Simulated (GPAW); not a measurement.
# MoSe2 (R3m) in GPAW: reference runs

Aim: a first look at MoSe2 with PBE, on the cell as given.

All numbers are computed with GPAW 26.7.0; they aren't measurements. Logs are shortened: lines on timing, memory, paths and dates and some standing lists are left out, and cuts for length are marked. The log counts tension as positive stress, the text compression.

## (1) The crystal as given

It takes space group R3m (No. 160, trigonal). Conventional cell: a = 3.320 Å, b = 3.320 Å, c = 20.579 Å, α = 90.00°, β = 90.00°, γ = 120.00°. Mo (site symmetry 3m) has 6 Se at 2.53 Å as nearest neighbours. Se (site symmetry 3m) is surrounded by 3 Mo at 2.53 Å. Se (site symmetry 3m) is surrounded by 3 Mo at 2.53 Å.

Measurements of this composition are mostly on another form, of space group No. 194.

## (2) Single point, PBE

Input file run.py:

```python
from ase import Atoms
from ase.dft.bandgap import bandgap
from ase.io import write
from ase.units import Bohr, GPa
from gpaw import GPAW, PW
from gpaw.elf import elf_from_dft_calculation

atoms = Atoms(['Mo', 'Se', 'Se'],
              cell=[[1.6600684646, 0.9584409749, 6.859786385],
                    [-1.6600684646, 0.9584409749, 6.859786385],
                    [0.0, -1.9168819498, 6.859786385]],
              scaled_positions=[[0.66675996, 0.66675996, 0.66675996],
                                [0.25306245, 0.25306245, 0.25306245],
                                [0.41384459, 0.41384459, 0.41384459]],
              pbc=True)

calc = GPAW(mode=PW(600),
            xc='PBE',
            kpts={'size': (9, 9, 9), 'gamma': True},
            occupations={'name': 'fermi-dirac', 'width': 0.05},
            nbands=25,
            convergence={'density': 1e-05, 'energy': 1e-05},
            maxiter=150,
            txt='gpaw.txt')
atoms.calc = calc
energy = atoms.get_potential_energy()
forces = atoms.get_forces()
stress = atoms.get_stress()
calc.write('gs.gpw')
write('result.traj', atoms)
print(f'Energy: {energy:.6f} eV')
print('Forces (eV/A):')
print(forces.round(4))
print('Stress (GPa):', (stress / GPa).round(3))
print('Fermi level:', round(calc.get_fermi_level(), 4), 'eV')
print(f'Gap: {bandgap(calc)[0]:.4f} eV, direct: {bandgap(calc, direct=True)[0]:.4f} eV')

# fields on the real-space grid
write('density.cube', atoms, data=calc.get_pseudo_density() * Bohr**3)
write('potential.cube', atoms, data=calc.get_electrostatic_potential())
write('elf.cube', atoms, data=elf_from_dft_calculation(calc).data)
```

Potentials or basis: GPAW PAW data sets (gpaw-data 1.2.1), pw.

Run with:

```console
$ OMP_NUM_THREADS=1 python run.py
```

gpaw.txt:

```text
__  _  _
 | _ |_)|_||  |
 |__||  | ||/\| - 26.7.0

Input parameters:
  mode=PW(ecut=600.0),
  convergence={'density': 1e-05, 'energy': 1e-05},
  kpts=MonkhorstPack(size=(9, 9, 9), gamma=True),
  maxiter=150,
  nbands=25,
  occupations=Occupations(name='fermi-dirac', width=0.05),
  xc=XC(name='PBE')

Diagonalizing LCAO Hamiltonian
Converting LCAO to pw mode

       Mo

       Se

       Se

Atoms  # Å, Bohr magnetons
|   | symbol |         x |         y |         z |    initial magnetic moments |
|---|--------|-----------|-----------|-----------|-----------------------------|
| 0 |     Mo | -0.000000 | -0.000000 | 13.721493 | ( 0.0000,  0.0000,  0.0000) |
| 1 |     Se | -0.000000 | -0.000000 |  5.207863 | ( 0.0000,  0.0000,  0.0000) |
| 2 |     Se | -0.000000 |  0.000000 |  8.516656 | ( 0.0000,  0.0000,  0.0000) |

Unit cell  # Å
| periodic |         x |         y |        z |  lengths |    angles |
|----------|-----------|-----------|----------|----------|-----------|
|      yes |  1.660068 |  0.958441 | 6.859786 | 7.122577 | 26.955922 |
|      yes | -1.660068 |  0.958441 | 6.859786 | 7.122577 | 26.955922 |
|      yes |  0.000000 | -1.916882 | 6.859786 | 7.122577 | 26.955922 |

Number of symmetries: 6
Symmetry operations  # r_c * U_cc + t_c -> r_c
|   | kind |            matrix            |
|---|------|------------------------------|
| 0 |  E   |  1, 0, 0,  0, 1, 0,  0, 0, 1 |
| 1 |  σ   |  1, 0, 0,  0, 0, 1,  0, 1, 0 |
| 2 |  σ   |  0, 1, 0,  1, 0, 0,  0, 0, 1 |
| 3 |  C3  |  0, 1, 0,  0, 0, 1,  1, 0, 0 |
| 4 |  C3  |  0, 0, 1,  1, 0, 0,  0, 1, 0 |
| 5 |  σ   |  0, 0, 1,  0, 1, 0,  1, 0, 0 |

BZ-sampling:
  Number of BZ points: 729
  Number of IBZ points: 85

  Monkhorst-Pack size: [9, 9, 9]
  Monkhorst-Pack shift: [0, 0, 0]

K-points  # in reciprocal-cell coordinates
|     |                                coordinates |     weight |
|-----|--------------------------------------------|------------|
|   0 | (  0.00000000,   0.00000000,   0.00000000) | 0.00137174 |
|   1 | (  0.11111111,   0.00000000,  -0.11111111) | 0.00823045 |
|   2 | (  0.11111111,   0.00000000,   0.00000000) | 0.00823045 |
|   3 | (  0.11111111,   0.11111111,  -0.11111111) | 0.00823045 |
|   4 | (  0.11111111,   0.11111111,   0.00000000) | 0.00823045 |
|   5 | (  0.11111111,   0.11111111,   0.11111111) | 0.00274348 |
|   6 | (  0.22222222,  -0.11111111,  -0.11111111) | 0.00823045 |
|   7 | (  0.22222222,   0.00000000,  -0.22222222) | 0.00823045 |
|   8 | (  0.22222222,   0.00000000,  -0.11111111) | 0.01646091 |
|   9 | (  0.22222222,   0.00000000,   0.00000000) | 0.00823045 |
| ... |                                            |            |
|  84 | (  0.44444444,   0.44444444,   0.44444444) | 0.00274348 |

Plane wave coefficients: 2214
Cutoff: 600.0 eV

Spin-components: 1 (collinear spins)
Bands:           25
Projectors:      16
Spin-degeneracy: 2
Datatype:        complex128

Parallelization:
  kpt:    1
  domain: 1
  band:   1

Density:
  Valence electrons: 26.0
  Components: 1
  Grid points: [42 42 42]
  Charge: 0.0  # |e|

Potential:
  Grid points: [42 42 42]

species:
  Mo:
    name:    Molybdenum
    Z:       42.0
    valence: 14
    core:    28
    charge:  0.0  # [|e|]
    compensation charges:
      type: gauss
      rc: 0.38  # [Å]
      lmax: 2
    cutoffs:
      filter: 2.16  # [Å]
      core: 1.42  # [Å]
    projectors
    | kind |    occ | energy [eV] | rcut [Å] |
    |------|--------|-------------|----------|
    |   4s |  2.000 |     -64.307 |    1.238 |
    |   5s |  1.000 |      -4.084 |    1.238 |
    |   4p |  6.000 |     -38.491 |    1.296 |
    |   5p |  0.000 |      -1.044 |    1.296 |
    |   4d |  5.000 |      -3.754 |    1.296 |
    |    d |        |      23.458 |    1.296 |

    Using partial waves for Mo as LCAO basis

  Se:
    name:    Selenium
    Z:       34.0
    valence: 6
    core:    28
    charge:  0.0  # [|e|]
    compensation charges:
      type: gauss
      rc: 0.27  # [Å]
      lmax: 2
    cutoffs:
      filter: 1.77  # [Å]
      core: 2.67  # [Å]
    projectors
    | kind |    occ | energy [eV] | rcut [Å] |
    |------|--------|-------------|----------|
    |   4s |  2.000 |     -17.277 |    0.847 |
    |   4p |  4.000 |      -6.512 |    1.005 |
    |    s |        |       9.935 |    0.847 |
    |    p |        |      20.699 |    1.005 |
    |    d |        |       0.000 |    0.847 |

    Using partial waves for Se as LCAO basis

Reference energy: -242341.136893  # eV

eigensolver:
  PPCG
  Converge bands: occupied
  niter=2

density mixing:
  MSR1-Mixer
  Pratt-step length: 0.05
  Maximum mixing coefficient: 0.75
  Old densities: 10
  SVD Regularization: 0.005
  Good broyden scale: 1.0
  Trust region scale: 1.0
  Backstep threshold: 4.0
  History deletion threshold: 6.0
  Fourier metric: weight=20.0, sigma=0.015

occupation numbers:
  Fermi-Dirac:
    width: 0.0500  # eV

poisson solver:
  ecut: 4800.0  # eV

xc functional:
  name: PBE with 2 nearest neighbor stencil

convergence criteria:
[... 6 lines left out ...]
|iter     | |      energy | eigst |  dens |
|---------|-|-------------|-------|-------|
|iter:   1| |  -21.468870 | +0.19 |       |
|iter:   2| |  -21.055497 | -1.78 | -1.02 |
|iter:   3| |  -20.339263 | -1.52 | -1.09 |
|iter:   4| |  -20.293385 | -2.30 | -1.46 |
|iter:   5| |  -20.295190 | -3.13 | -1.88 |
|iter:   6| |  -20.293142 | -4.07 | -2.25 |
|iter:   7| |  -20.293073 | -4.82 | -2.85 |
|iter:   8| |  -20.293075c| -5.90 | -3.42 |
|iter:   9| |  -20.293069c| -6.72 | -3.74 |
|iter:  10| |  -20.293069c| -7.85c| -4.29 |
|iter:  11| |  -20.293069c| -7.84c| -4.81 |
|iter:  12| |  -20.293069c| -8.54c| -5.60c|

Converged in 12 steps
Energy contributions relative to reference atoms: (reference = -242341.136893)

Energy contributions:
  Kinetic:           4.782503
  Coulomb:          -9.869070
  Zero:             -0.312640
  External:          0.000000
  Xc:              -14.893862
  Entropy:          -0.000000
  Spinorbit:         0.000000
  ----------------------------
  Free energy:     -20.293069
  Extrapolated:    -20.293069

dipole moment: (-0.000000, -0.000000, -9.640735)  # |e|*Ang

Fermi level: 7.673
Eigenvalues  # (at kpt = [0.000, 0.000, 0.000])
| band index |      eig [eV] | occ [0-2] |
|------------|---------------|-----------|
|          0 |       -53.968 |     2.000 |
|        ... |               |           |
|          5 |        -6.159 |     2.000 |
|          6 |         1.187 |     2.000 |
|          7 |         4.729 |     2.000 |
|          8 |         4.729 |     2.000 |
|          9 |         5.712 |     2.000 |
|         10 |         5.712 |     2.000 |
[... 8 lines left out ...]
|         19 |        15.260 |     0.000 |
|         20 |        17.835 |     0.000 |
|        ... |               |           |
|         24 |        19.665 |     0.000 |

Gap: 1.157 eV
Transition (v -> c):
  (s=0, k=84, n=12, [0.44, 0.44, 0.44]) -> (s=0, k=57, n=13, [0.44, 0.11, -0.22])
Direct/indirect transitions are different
Direct gap: 1.413 eV
Transition at: (s=0, k=57, n=12, [0.44, 0.11, -0.22])

Forces  # eV/Ang
|        x |        y |        z |
|----------|----------|----------|
|  0.00000 |  0.00000 |  0.02107 |  # Mo   0
|  0.00000 |  0.00000 | -0.21893 |  # Se   1
| -0.00000 | -0.00000 |  0.19787 |  # Se   2

Stress tensor  # eV/Ang^3
|         x |         y |         z |
|-----------|-----------|-----------|
| -0.005252 |  0.000000 |  0.000000 |
|  0.000000 | -0.005252 |  0.000000 |
|  0.000000 |  0.000000 | -0.014449 |

# Writing to gs.gpw (mode='')
```

Wall time 5.1 min (1 thread of Arm Neoverse V2, shared host); peak memory 0.34 GiB.

Results:

```yaml
Free_energy: -20.2931 eV
Pressure: 1.3 GPa
Largest_force: 0.219 eV/Å
Band_gap_on_the_k_mesh: 1.16 eV, indirect (least direct gap 1.41 eV)
```

Forces in eV/Å, atoms in the order of the input:
```
Mo   0.000  0.000  0.021
Se   0.000  0.000 -0.219
Se   0.000  0.000  0.198
```

Caveat: an odd mesh through Γ misses points on the zone boundary, where band edges often lie; the program warned that so skewed a cell can give wrong results.
